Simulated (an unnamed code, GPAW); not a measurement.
# IrSn2: energy against volume and a worked fit

Space group Fm-3m (No. 225). a = 6.338 Å, b = 6.338 Å, c = 6.338 Å, α = 90.00°, β = 90.00°, γ = 90.00°
| atom | site | symmetry | x | y | z |
| --- | --- | --- | --- | --- | --- |
| Ir | 4a | m-3m | 0.0000 | 0.0000 | 0.0000 |
| Sn | 8c | -43m | 0.2500 | 0.2500 | 0.7500 |

The cell was scaled at fixed shape and fractions and run with the unnamed code, all-electron LAPW, scalar-relativistic; LDA, k mesh 7 × 7 × 7 on the cell of 3 atoms, fermi-dirac occupations of 0.05 eV, no spin polarisation, no spin-orbit coupling. Energies are those that the program minimises, any entropy of the smearing included. For a metal such a mesh isn't converged to the digits shown.

```csv
V (Å³/atom),energy over the lowest row (meV/atom)
19.9436,16.80
20.3679,?
20.7923,0.00
21.2166,3.14
21.6409,12.57
22.0652,27.43
22.4896,47.08
```

Problem. Fit the third-order Birch-Murnaghan form, give V0, B0 and B′, and predict the energy left open.

Solution. With y = (V0/V)^(2/3), E = E0 + (9 V0 B0/16) [(y - 1)³ B′ + (y - 1)² (6 - 4y)]. Least squares through the rows shown give V0 = 20.8135 Å³/atom, E0 = 0.00 meV, B0 = 134.0 GPa (1 eV/Å³ = 160.218 GPa) and B′ = 6.02, with a largest miss of 0.02 meV. At V = 20.3679 the form with these constants gives 4.20 meV; the run gave 4.15 meV an atom. Other set-ups at this level, from all their volumes (Å³/atom, GPa): GPAW, the program's PAW data sets (release 1.2.1) made for this functional: V0 20.692, B0 136.3.

Wall-clock times with 3 atoms in the input: LDA equation of state in the unnamed code, 53 s on 2 threads, on Arm Neoverse V2. Time covers all that its run computed. The hosts were shared, and the unnamed code was a development build.
